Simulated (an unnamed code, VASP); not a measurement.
# One calculation of CsI, two programs

```
Cs I
1.0
     4.62680    0.00000    0.00000
     0.00000    4.62680    0.00000
     0.00000    0.00000    4.62680
Cs I
1 1
Direct
  0.00000 0.00000 0.00000
  0.50000 0.50000 0.50000
```

Change from the starting cell: volume scaled by 1.04.

Alike in both runs: task single point; functional PBE; k mesh 6 × 6 × 6; occupations fermi-dirac, width 0.05 eV; no spin polarisation.

|  | VASP | unnamed code |
| --- | --- | --- |
| version | VASP 6.6.1 | unnamed code |
| potentials or method | VASP PAW PBE potentials, release 64 (Cs_sv, I) | unnamed-code NC |
| plane-wave cutoff (eV) | 520 | 952 |
| valence electrons in the cell | 16 | 16 |

```tsv
	VASP	unnamed code	unnamed code less VASP
gap on the k mesh at the Fermi level (eV)	3.75	3.76	+0.008
least direct gap on the mesh (eV)	3.85	3.85	+0.005
pressure (GPa)	0.3	0.3	-0.03
```

Caveats: spin-orbit coupling is left out, which moves the levels of the heavy elements. A k mesh can miss the band edges.

How long it took:

|  | VASP | unnamed code |
| --- | --- | --- |
| wall time | not given | 2.4 s |
| run on | 1 core | 2 threads |
| processor | Intel Xeon Platinum 8488C (Sapphire Rapids) | Arm Neoverse V2 |
| launch command | `mpirun -np 1 vasp_std > vasp.out` | `dft run input.yaml --threads 2 --pin off --max-ram 5120MiB --backend cpu --events-out ev --progress --plain --runs-dir out` |

Each time is that of a single run on a host shared with other jobs, which can slow it. A run may also have computed things that aren't shown. The unnamed code was a development build. These times show the scale of the cost.
